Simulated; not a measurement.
# MgSe: a single-point run

The task is a single-point run on MgSe. The structure is shown as the input types it.

The COD entry's cell or inner coordinates are ideal or old and differ from later refinements, so a difference from it is no clean test against experiment.

Method: DFT, PBE, all-electron LAPW, Dirac equation with spin-orbit coupling.

## (1) The starting structure

Symmetry: Fm-3m, No. 225, cubic system. The conventional cell has a = 5.451 Å, b = 5.451 Å, c = 5.451 Å, α = 90.00°, β = 90.00°, γ = 90.00°. Around Mg (site symmetry m-3m) lie 6 Se at 2.73 Å. Se (site symmetry m-3m) is surrounded by 6 Mg at 2.73 Å.

Structure file:

```xyz
2
Lattice="0.0000 2.7255 2.7255 2.7255 0.0000 2.7255 2.7255 2.7255 0.0000" Properties=species:S:1:pos:R:3 pbc="T T T"
Mg    0.0000    0.0000    0.0000
Se    2.7255    2.7255    2.7255
```

## (2) The calculation

File input.yaml:

```yaml
crystal:
  lattice:
    - [0.0, 2.7255, 2.7255]
    - [2.7255, 0.0, 2.7255]
    - [2.7255, 2.7255, 0.0]
  atoms:
    - { symbol: Mg, position: [0.0, 0.0, 0.0] }
    - { symbol: Se, position: [0.5, 0.5, 0.5] }
kpoints:
  mp_grid: { grid: [1, 1, 1] }
  band_path:
    path:
      - [0.0, 0.0, 0.0]
      - [0.5, 0.0, 0.5]
      - [0.625, 0.25, 0.625]
      - [0.375, 0.375, 0.75]
      - [0.0, 0.0, 0.0]
      - [0.5, 0.5, 0.5]
      - [0.5, 0.25, 0.75]
      - [0.5, 0.0, 0.5]
    npoints: 5
scf:
  occupations: { method: fermi_dirac, width: 0.02 }
  max_iter: 100
hamiltonian:
  xc: pbe
  pseudopotentials: { kind: all_electron, lapw: { basis_error: 0.001 } }
output:
  forces: true
  stress: true
  eigenvalues: true
magnetization:
  noncollinear: true
  spin_orbit: true
```

Started as:

```
dft run input.yaml --threads 1 --pin off --max-ram 2048MiB --backend cpu --events-out ev --progress --plain --runs-dir out
```

**Question.** How will this run end, and is anything wrong with its input?

The program finished normally. It gives a pressure of 51 GPa, which is large; a structure far from rest gives such values too, whatever the setting.

The suspect setting: kpoints.mp_grid.grid is [1, 1, 1]. One k-point can't sample the Brillouin zone of so small a cell.

The test: set kpoints.mp_grid.grid to [8, 8, 8].

Timing: of two timed runs behind this (inputs of 2 atoms), the shorter took 22 s of wall time and the longer 57 s, on one thread of Arm Neoverse V1. The hosts were shared, so the times are rough. The program was a development build.
